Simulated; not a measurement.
Theory: DFT PBE, scalar-relativistic, plane waves, PAW.

Settings: cutoff 420 eV, Γ-centred mesh 8×8×8 on the computed 2-atom cell, Gaussian smearing of 0.02 eV; no spin polarisation.

Structure with the computed forces (eV/Å) in the last three columns:

```xyz
2
Lattice="0.0163 2.8163 2.9167 2.8238 0.0692 2.8639 2.9185 2.8580 -0.0254" Properties=species:S:1:pos:R:3:forces:R:3 pbc="T T T" pressure_GPa=1.78
Tl    0.0119    0.2017   -0.1555    0.0010   -0.3690    0.0740
F     2.8674    2.6700    3.0331   -0.0010    0.3690   -0.0740
```

Stress tensor (GPa, compression positive):

```
 0.29 -0.13  0.09
-0.13  3.90  0.15
 0.09  0.15  1.16
```

Spin–orbit coupling is left out, which can shift energies with elements as heavy as these.

The PBE single point behind this (2 atoms in its input) took 25 s of wall time on one thread (processor not recorded). The program was a development build.
